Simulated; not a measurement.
EuO2: the effect of Hubbard term

EuO2:

```
CELL_PARAMETERS angstrom
-1.93055 1.93055 2.73861
1.93055 -1.93055 2.73861
1.93055 1.93055 -2.73861
ATOMIC_POSITIONS crystal
Eu 0.50000 0.50000 0.00000
O 0.25000 0.75000 0.50000
O 0.75000 0.25000 0.50000
```

The cell comes from a database or a generator and needn't be the stable form of this composition.

Alike in all runs:

| Item | Value |
| --- | --- |
| Program | unnamed code |
| Task | projected density of states |
| Functional | r2SCAN |
| Potentials or basis | built-in PAW |
| Cutoff | 500 eV (not typed: the program's choice for these potentials) |
| k mesh | 10 × 10 × 10 |
| Occupations | fermi-dirac, width 0.05 eV |
| Spin | collinear spin, ferromagnetic start |
| Starting moments | [7.0, 0.0, 0.0] μB |
| Hubbard projectors | ortho-atomic (the default) |
| Double counting | fll (the default) |

Problem. One run gave: pressure 0.8 GPa. Which Hubbard term did it use?
A. Eu f U = 1 eV
B. Eu f U = 5 eV
C. none
D. Eu f U = 8 eV
E. Eu f U = 3 eV

Solution. E.

```tsv
Hubbard term	pressure (GPa)
none	-2.9
Eu f U = 1 eV	-1.5
Eu f U = 2 eV	-0.3
Eu f U = 3 eV	0.8
Eu f U = 4 eV	1.7
Eu f U = 5 eV	2.5
Eu f U = 6 eV	3.2
Eu f U = 8 eV	4.3
```

Caveats: the magnetic or orbital state may not be the lowest; spin-orbit coupling is left out, which moves the levels of the heavy elements; a cell with one magnetic atom can't hold antiferromagnetic order, which such compounds often take; the PAW data sets come from PBE, with cores solved anew for the run's functional, which leaves a small shift of forces and pressure; the density of states is complete only up to the lowest level of the last band computed; without U or exact exchange the f levels are misplaced, which can close gaps and shift moments and volumes (some runs).

Cost: 8 timed runs behind this (inputs of 3 atoms) took 28 s to 1.9 min of wall time each (median 31 s), on 2 threads of Intel Xeon Platinum 8488C (Sapphire Rapids). Launch command: `dft run input.yaml --threads 2 --pin off --max-ram 5632MiB --backend cpu --events-out ev --progress --plain --runs-dir out`. The hosts were shared with other jobs. The program was a development build.
